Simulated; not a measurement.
## Lu on a Ti site in SrTiO3

Level of theory: PBEsol, collinear spin, scalar-relativistic; plane waves to 420 eV (PAW set soft_2), k-mesh 3×3×3.

The relaxed host crystal (Kohn–Sham gap 1.85 eV):

```yaml
crystal:
  lattice:
    - [3.89114, 0.00000, 0.00000]
    - [0.00000, 3.89114, 0.00000]
    - [0.00000, 0.00000, 3.89114]
  atoms:
    - { symbol: Sr, position: [0.00000, 0.00000, 0.00000] }
    - { symbol: Ti, position: [0.50000, 0.50000, 0.50000] }
    - { symbol: O, position: [0.50000, 0.00000, 0.50000] }
    - { symbol: O, position: [0.50000, 0.50000, 0.00000] }
    - { symbol: O, position: [0.00000, 0.50000, 0.50000] }
```

Supercell of 35 atoms, rows of the matrix [[-1,1,-1],[2,1,0],[0,-2,-1]] times the cell vectors; Lu on a Ti site at (0.500, 0.500, 0.500) in fractions of the cell above. Atoms are relaxed at the host's cell. The cell loses 1 of its 7 Ti, so this is a heavily doped crystal.

Problem. How does the lattice relax around the defect, and where do the electrons go?

Solution. Distances from the Lu atom (Å), by shell of the perfect crystal:

| shell | perfect crystal | relaxed, charge 0 |
| --- | --- | --- |
| 6 O | 1.95 | 2.08 |

```csv
charge,moment of the cell (μB),moment on Lu (μB),4f electrons on Lu,gap of the cell on the mesh (eV),carriers
0,0.00,0.00,13.9,0.00,in a band of the host or near its edge
```

On this mesh the host's own supercell has a gap of 1.91 eV.

At charge 0 a carrier lies in a band of the host or at its edge (levels aligned by the semicore states), so it isn't shown to be bound to the defect (semilocal functionals spread carriers too far and can miss a bound one), and no level is taken from that state.

No formation energy is given, since the neutral cell holds a carrier in a band.

Relaxed cell at charge 0:

```
SrTiO3 Lu_Ti charge 0
1.0
    -3.8911    3.8911   -3.8911
     7.7823    3.8911    0.0000
     0.0000   -7.7823   -3.8911
Sr Lu Ti O
7 1 6 21
Direct
  0.8554 0.4298 0.1409
  0.1431 0.5734 0.8604
  0.5714 0.2857 0.4286
  0.4316 0.7176 0.5727
  0.7112 0.8539 0.2844
  0.9998 0.9980 0.9967
  0.2875 0.1416 0.7163
  0.0714 0.2857 0.4286
  0.3594 0.4280 0.1390
  0.7835 0.1435 0.7182
  0.6489 0.5753 0.8604
  0.9258 0.7176 0.5708
  0.2171 0.8539 0.2863
  0.4939 0.9961 0.9967
  0.2285 0.3649 0.2798
  0.5080 0.5059 0.0047
  0.9144 0.2065 0.5774
  0.7911 0.6485 0.7207
  0.0714 0.7857 0.4286
  0.3517 0.9229 0.1364
  0.6348 0.0655 0.8524
  0.3773 0.4345 0.6566
  0.6439 0.5779 0.3579
  0.0714 0.2857 0.9286
  0.9319 0.7096 0.0726
  0.2110 0.8618 0.7845
  0.4990 0.9936 0.4993
  0.7656 0.1369 0.2006
  0.1493 0.0577 0.3494
  0.4283 0.2150 0.0657
  0.8550 0.9298 0.6488
  0.7146 0.3564 0.7914
  0.9936 0.5137 0.5078
  0.2878 0.6416 0.2084
  0.5714 0.7857 0.9286
```

Caveats: a moment set at the start was lost; the odd electron ends without a moment, so a state with one unpaired electron may lie lower; semilocal functionals make gaps too small, which shifts levels too; small supercell, so energies and levels can be off by tenths of an eV; the atoms kept the symmetry of the start, so a distorted state could lie lower.

Timing: 5 of the runs behind this took 1.2 s to 2.3 min of wall time each (median 4.6 s), on 8 threads of Arm Neoverse V2. Of these: PBEsol cell relaxation (5 atoms), 2.5 s; PBEsol single point (35 atoms), 4.6 s; PBEsol phonon run, 18 s; PBEsol relaxation (35 atoms), 2.3 min. Launch command: `dft run input.yaml --threads 8 --pin off --max-ram 16384MiB --backend cpu --events-out ev --progress --plain --runs-dir out`. This isn't a like-for-like benchmark. The machines were shared with other jobs. The program was a development build.
